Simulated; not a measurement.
The system is BeNi.

```
Ni Be
1.0
     2.58700    0.00000    0.00000
     0.00000    2.58700    0.00000
     0.00000    0.00000    2.58700
Ni Be
1 1
Direct
  0.50000 0.50000 0.50000
  0.00000 0.00000 0.00000
```

The cell comes from a database or a generator and needn't be the stable form of this composition.

Base run:

| Quantity | Value |
| --- | --- |
| Program | unnamed code |
| Functional | PBE |
| Potentials or basis | built-in PAW |
| Cutoff | 420 eV (not typed: the program's choice for these potentials) |
| k mesh | 9 × 9 × 9 |
| Occupations | fermi-dirac, width 0.05 eV |
| Spin | collinear spin, ferromagnetic start |
| Starting moments | [0.5, 0.0] μB |
| Fixed moment | 0.5 μB |

Its results: pressure 7.3 GPa; site moments Ni +0.44; Be +0.02 μB.

Task: After a change of settings the same cell gave: pressure 10.1 GPa; site moments Ni +0.64; Be +0.06 μB. Which change was it?
A. fixed moment from 0.5 μB to 0.8 μB; moments at the start from [0.5, 0.0] to [0.8, 0.0]
B. fixed moment from 0.5 μB to 0.2 μB; moments at the start from [0.5, 0.0] to [0.2, 0.0]
C. fixed moment from 0.5 μB to 2 μB; moments at the start from [0.5, 0.0] to [2.0, 0.0]
D. fixed moment from 0.5 μB to 1.5 μB; moments at the start from [0.5, 0.0] to [1.5, 0.0]

Result: A.

Caveats: the total moment is fixed, so each spin has its own Fermi level; the thresholds are loose for stress.

Timing: 7 timed runs behind this (PBE single point; inputs of 2 atoms) needed 0.6 to 0.79 s of wall time each (median 0.68 s), on 2 threads of Intel Xeon 6975P-C (Granite Rapids). Launch command: `dft run input.yaml --threads 2 --pin off --max-ram 5632MiB --backend cpu --events-out ev --progress --plain --runs-dir out`. The hosts were shared, and the program was a development build.
